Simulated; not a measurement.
**Field gradients of Sr₃SnO from run to run**

Cell of run 1: an entry of the Crystallography Open Database (COD), taken as it stands.

```
CELL_PARAMETERS angstrom
5.12000 0.00000 0.00000
0.00000 5.12000 0.00000
0.00000 0.00000 5.12000
ATOMIC_POSITIONS crystal
Sr 0.00000 0.50000 0.50000
Sr 0.50000 0.00000 0.50000
Sr 0.50000 0.50000 0.00000
Sn 0.00000 0.00000 0.00000
O 0.50000 0.50000 0.50000
```

Sites (sets of like atoms) are named by element and the number of their first atom in this list.

Relaxed positions (PBE, cell held):

```
CELL_PARAMETERS angstrom
5.12000 0.00000 0.00000
0.00000 5.12000 0.00000
0.00000 0.00000 5.12000
ATOMIC_POSITIONS crystal
Sr 0.00000 0.50000 0.50000
Sr 0.50000 0.00000 0.50000
Sr 0.50000 0.50000 0.00000
Sn 0.00000 0.00000 0.00000
O 0.50000 0.50000 0.50000
```

All runs are DFT with the program (plane waves and PAW, scalar-relativistic unless spin–orbit coupling is named, Γ-centred meshes, Fermi–Dirac smearing where given) in this cell.

Run 1: PBE, atoms as given; 420 eV, 9×9×9 k-points, smearing 0.05 eV.
Run 2: r2SCAN, at the relaxed atoms; 500 eV, 9×9×9 k-points, smearing 0.05 eV.
Run 3: PBE with spin–orbit coupling, at the relaxed atoms; 420 eV, 9×9×9 k-points, smearing 0.05 eV.
Run 4: LDA, at the relaxed atoms; 420 eV, 9×9×9 k-points, smearing 0.05 eV.

```csv
run,Sr V_zz (η)
1,-6.82 (0.00)
2,-6.80 (0.00)
3,?
4,-6.77 (0.00)
```

V_zz in 10²¹ V/m²; 1 of the 3 sets of like atoms are followed.

(1) Estimate the row of run 3.

Results:

(1) Sr: -6.81 (0.00). It lies nearest to run 1, from whose tensors on these sites it differs by 0.00 at most (largest principal value of the difference). Taken one at a time, the functional (between the two that differ most) moves the tensors on these sites by up to 0.05 (largest principal value of the change, on Sr), spin–orbit coupling by 0.00.

In runs 1, 2, 3, 4 there is no gap above 0.1 eV, so the gradients can move by 10 % or more with the k-mesh.

Timing: 4 timed runs behind this (inputs of 5 atoms) took 6.5 to 24 s of wall time each, on 4 threads of Intel Xeon Platinum 8259CL (Skylake/Cascade Lake). Launch command: `dft run input.yaml --threads 4 --pin off --max-ram 8192MiB --backend cpu --events-out ev --progress --plain --runs-dir out`. The hosts were shared, and the program was a development build.
